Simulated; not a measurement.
**Magnetic and orbital states of Fe$_{3}$Si**

The cell (4 atoms) is Fe$_{3}$Si as a measured crystal structure (space group Fm-3m). The computed pressure is over 10 GPa in size, so the cell is far from the computed equilibrium volume. Source: COD entry 9015475; it may be a high-temperature, high-pressure or metastable form.

```
Fe Si
1.0
     0.00000    2.83100    2.83100
     2.83100    0.00000    2.83100
     2.83100    2.83100    0.00000
Fe Si
3 1
Direct
  0.50000 0.50000 0.50000
  0.25000 0.25000 0.25000
  0.75000 0.75000 0.75000
  0.00000 0.00000 0.00000
```

Numbers behind element symbols give the atom's place in this list.

All numbers below come from a development build ahead of 0.2.0, DFT, PBEsol, PAW, plane waves, scalar-relativistic.

```
Plane-wave cutoff : 420 eV
k-point mesh      : 8×8×8 (Γ-centred)
Occupations       : Fermi–Dirac smearing, 0.1 eV
Valence electrons : 52
```

Moments by site are taken inside atomic spheres; the rest lies between them.

The run was started with:
```sh
dft run input.yaml --threads 2 --pin off --max-ram 5120MiB --backend cpu --events-out ev --progress --plain --runs-dir out
```

Machine: 2 threads of AMD EPYC 7B13 (Zen 3) (shared host).

In a plain SCF nothing is tried after convergence. The default search lets the program follow hints of a lower state (another filling of open shells, a soft direction), where it sees any. The standard search may start further SCF runs from other orders; the lowest state can still be missed. With a search on, the program may also reshape the start on open shells. Ends within 0.2 meV/atom and 0.1 μB count as one state.

State 1 (lowest found): ferromagnetic, site moments Fe1 2.54, Fe2 1.33, Fe3 1.33 μB, total 5.06 μB per cell, no gap on the k-mesh; pressure -14.6 GPa. Reached from:
- parallel moments, plain SCF [Fe1 4.00, Fe2 4.00, Fe3 4.00 μB]: 13 iterations, 4 s
- the moments in brackets, symmetry off, default search [Fe1 4.00, Fe2 4.00, Fe3 4.00 μB]: 15 iterations, 58 s
- parallel moments, default search for lower states [Fe1 4.00, Fe2 4.00, Fe3 4.00 μB]: 14 iterations, 5.1 s
- the moments in brackets, standard search for lower states [Fe1 4.00, Fe2 4.00, Fe3 4.00 μB]: 16 iterations, 5.8 s
- spin on, no moments given (the program may seed its own), plain SCF: 17 iterations, 4.5 s
- opposed moments +-+, plain SCF [Fe1 4.00, Fe2 -4.00, Fe3 4.00 μB]: 38 iterations, 13 s
- opposed moments +--, plain SCF [Fe1 4.00, Fe2 -4.00, Fe3 -4.00 μB]: 47 iterations, 30 s
- opposed moments +--, default search for lower states [Fe1 4.00, Fe2 -4.00, Fe3 -4.00 μB]: 17 iterations, 6.8 s
- a moment on one site alone, plain SCF [Fe2 4.00 μB]: 26 iterations, 8.7 s
- parallel moments scaled by 0.2, plain SCF [Fe1 0.80, Fe2 0.80, Fe3 0.80 μB]: 19 iterations, 3.5 s
- the moments in brackets, symmetry off, plain SCF [Fe1 4.00, Fe2 4.00, Fe3 4.00 μB]: 16 iterations, 64 s
- usual moments times 0.4, signs ++-, plain SCF [Fe1 1.60, Fe2 1.60, Fe3 -1.60 μB]: 30 iterations, 10 s
- opposed moments ++-, plain SCF [Fe1 4.00, Fe2 4.00, Fe3 -4.00 μB]: 38 iterations, 16 s

State 2, 236 meV/atom higher: non-magnetic (no spin polarisation), no gap on the k-mesh; pressure -22.6 GPa. Reached from:
- no spin polarisation: 7 iterations, 1.4 s

14 runs converged, to 2 different states. Switching spin polarisation off costs 236 meV/atom. A lower state, such as a non-collinear one or one in a larger cell, can't be excluded.
